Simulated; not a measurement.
All numbers below come from DFT PBE, scalar-relativistic, plane waves, PAW. All cells share a 420 eV cutoff and Γ-centred k meshes spaced at most about 0.3 Å⁻¹ (about 0.25 or finer for metals, 2π included). No spin polarisation in the final relaxations.

Temperature and zero-point effects are left out.

Compare these two cells of GeSe, each relaxed at this level.

A. Space group Pm-3m (No. 221), cubic, a = 3.473 Å. Around Ge lie 8 Se at 3.01 Å and 6 Ge at 3.47 Å; Se has 8 Ge at 3.01 Å and 6 Se at 3.47 Å.

B. Space group Pnma (No. 62), orthorhombic, a = 11.167 Å, b = 3.876 Å, c = 4.540 Å. Around Ge lie 3 Se at 2.59–2.60 Å; Se has 3 Ge at 2.59–2.60 Å.

Question: Which would you expect to be lower, and how large is the difference?

Answer: B is lower, by 0.37 eV/atom. A has the caesium chloride type, space group Pm-3m (No. 221), 20.9 Å³/atom and no gap on its mesh; B has the GeS type, space group Pnma (No. 62), 24.6 Å³/atom and a gap of 0.89 eV. Counting Se atoms around Ge (those within 1.25 times the shortest such distance or 1.15 times the sum of covalent radii; the shortest distance is added where it is long for a bond), A has Ge 8 from 3.0 Å and B has Ge 3. Origin: A was invented; B is a cell as deposited in COD, relaxed.

Weakly bound directions are ill-defined at this level, which has no dispersion term (Pnma), and this can change margins and order among such cells. Kohn–Sham gaps at this level usually fall short of measured ones. Cells relaxed within their symmetry can be saddle points.

Run times: of two of the runs behind this (PBE cell relaxation; inputs of 2 to 8 atoms), the shorter took 32 s of wall time and the longer 2.5 min, on one thread of Intel Xeon at 2.7 GHz. Launch command: `dft run input.yaml --threads 1 --pin off --max-ram 2560MiB --backend cpu --events-out ev --progress --plain --runs-dir out`. The hosts were shared with other jobs. The program was a development build.
